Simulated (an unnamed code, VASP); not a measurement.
# Two plane-wave programs on MgTe

The input INCAR:

```
PREC = Accurate
ENCUT = 600
EDIFF = 1E-6
ISMEAR = 0
SIGMA = 0.02
LREAL = False
LASPH = True
NELM = 100
ALGO = Normal
ISIF = 3
LWAVE = False
LCHARG = False
GGA = PS
IBRION = 2
NSW = 80
EDIFFG = -0.01
```

File KPOINTS:

```
regular mesh
0
Gamma
  10 10 10
```

Contents of POSCAR:

```
MgTe
1.0
    0.0000000000      2.9502298952      2.9502298952
    2.9502298952      0.0000000000      2.9502298952
    2.9502298952      2.9502298952      0.0000000000
Mg Te
1 1
Direct
    0.0000000000      0.0000000000      0.0000000000
    0.5000000000      0.5000000000      0.5000000000
```

Input for the unnamed code:

```yaml
crystal:
  lattice:
    - [0.0, 2.9502298952, 2.9502298952]
    - [2.9502298952, 0.0, 2.9502298952]
    - [2.9502298952, 2.9502298952, 0.0]
  atoms:
    - { symbol: Mg, position: [0.0, 0.0, 0.0] }
    - { symbol: Te, position: [0.5, 0.5, 0.5] }
basis:
  ecutwfc: 420
kpoints:
  mp_grid: { grid: [10, 10, 10] }
hamiltonian:
  xc: pbesol
scf:
  occupations: { method: gaussian, width: 0.02 }
output:
  forces: true
  stress: true
  eigenvalues: true
relax:
  adjacent_minimum: "off"
  f_tol: 0.01
  max_steps: 60
  cell: { stress_tol: 0.1 }
```

Alike in both runs: task relaxation of cell and atoms; functional PBEsol; k mesh 10 × 10 × 10; occupations gaussian, width 0.02 eV; no spin polarisation.

|  | VASP | unnamed code |
| --- | --- | --- |
| version | VASP 6.6.1 | unnamed code |
| potentials or method | VASP PAW PBE potentials, release 64 (Mg, Te) | scalar-relativistic, plane waves, PAW |
| plane-wave cutoff (eV) | 600 | 420 |
| valence electrons in the cell | 8 | 26 |

```tsv
	VASP	unnamed code	unnamed code less VASP
gap on the k mesh at the Fermi level, each at its own relaxed structure (eV)	0.43	0.45	+0.017
relaxed volume (Å³/atom)	25.76	25.77	+0.004
relaxed cell length with the largest relative difference (Å)	4.177	4.177	+0.0002
```

The two sets of potentials don't hold the same shells in valence.

Caveats: the PAW data sets were made with another functional, which shifts forces and pressure a little (VASP); spin-orbit coupling is left out, which moves the levels of the heavy elements. A k mesh can miss the band edges.

Cost of the runs:

- unnamed code: 12 s of wall time on 1 thread (processor not recorded), started by `dft run input.yaml --threads 1 --pin off --max-ram 2560MiB --backend cpu --events-out ev --progress --plain --runs-dir out`.

Each time is that of a single run on a shared host, so it is rough. The unnamed code's time covers its whole relaxation, of 3 steps. The unnamed code was a development build.
